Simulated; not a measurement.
**Charge transition levels of the Sb on the N site in GaN, term by term**

Theory: DFT PBE, scalar-relativistic, plane waves, PAW. Run with 420 eV cutoff, 2×2×2 k-mesh, shifted by half a step, Gaussian smearing of 0.01 eV, collinear spin in charge +1, -1 alone.

Host crystal, relaxed:

```
Ga N
1.0
     0.00000    2.27424    2.27424
     2.27424    0.00000    2.27424
     2.27424    2.27424    0.00000
Ga N
1 1
Direct
  0.00000 0.00000 0.00000
  0.75000 0.75000 0.75000
```

The Sb on the N site was set at (0.750, 0.750, 0.750) of the host cell, in a supercell of 32 sites (376 Å³), relaxed at fixed cell in each charge q. The host's Kohn–Sham gap is 1.54 eV and its static dielectric constant 11.0 (mean). For each charge: the supercell's free energy over the neutral one with q electrons exchanged at the valence band top, F(q) − F(0) + qE_v; the image-charge term; and the term that aligns the potential far from the defect with the host's.

Spin-orbit coupling is left out, which matters for the bands and energies of heavy elements.

```tsv
q	F(q) − F(0) + qE_v (eV)	image charge (eV)	alignment (eV)
+1	-1.461	0.262	0.654
0	0.000	0.000	0.000
-1	3.518	0.262	-0.914
```

Q: Add the terms and find the levels between neighbouring charges, ε(q/q′) = [A(q′) − A(q)]/(q − q′), with and without the two corrections.

A: A(q): -0.545 eV for +1, 0.000 eV for 0, 2.866 eV for -1.
| level | corrected (eV over E_v) | uncorrected (eV) |
| --- | --- | --- |
| (+1/0) | 0.54 | 1.46 |
| (0/-1) | 2.87 | 3.52 |

As a check, a point charge in a simple cubic cell of this volume has q²αe²/(2εL) = 0.257 q² eV (e² = 14.40 eV Å, α = 2.837, L = 7.22 Å); the shape of the real cell can change it somewhat. The term grows as q², so it pushes donor levels down and acceptor levels up. The program doubts the alignment for q = +1, -1, so levels beside it are uncertain by about that term.

Q: Which of these charges is lowest with the Fermi level at the valence band top, at mid-gap and at the conduction band bottom?

A: The line A(q) + qE_F that lies lowest gives the charge: +1 at E_F = 0.00 eV, 0 at E_F = 0.77 eV, 0 at E_F = 1.54 eV. (0/-1) falls outside this Kohn–Sham gap, so the change of charge isn't reached within it; the real gap is usually wider and may hold a localised level, while a level that comes from a carrier in the host's bands only marks the band edge and moves with it. In charge +1, -1 the cell has partly filled levels, from a carrier spread over the host's bands, a defect level that the small cell broadens into a band, or a degenerate defect level that the symmetric start can't split, so the levels beside it are doubtful. In charge -1 the extra carrier may sit in the host's bands, sampled away from their edge; a term of -1.33 eV would put the level beside it at that edge (it also undoes corrections that don't apply to a spread carrier) and isn't included above. Charges beyond those computed could lie lower near the band edges.

Q: The neutral defect forms at 5.99 eV with atoms taken from and returned to the elements. What are the formation energies at those three Fermi levels, and what share of sites would hold the defect at 1200 K with E_F at mid-gap, if the host still stood at that temperature?

A: E_f = E_f(0) + A(q) + qE_F = 5.44, 5.99, 5.99 eV. In the dilute limit the share is exp(−E_f/k_BT) = exp(−5.987/0.1034) = 7.2×10⁻²⁶, leaving out degeneracy and vibrational entropy. Both elements stand at their elemental potentials, a limit that the host or competing compounds often put out of reach. The small cell and the narrow Kohn–Sham gap leave errors of tenths of an eV or more, which change the share by orders of magnitude.

This zinc-blende form isn't the usual stable structure of the compound.

Timing: 7 of the runs behind this (inputs of 2 to 32 atoms) took 4 to 77 s of wall time each (median 28 s), on 1 to 4 threads of Arm Neoverse V1 or Arm Neoverse V2 (where recorded). Of these: PBE single point, 6 s on 4 threads; PBE relaxation (3 runs), 48 to 77 s each on 4 threads. Launch command of the longest: `dft run input.yaml --threads 4 --pin off --max-ram 6144MiB --backend cpu --events-out ev --progress --plain --runs-dir out`. This isn't a like-for-like benchmark. Some machines were shared, so the times are rough. The program was a development build.
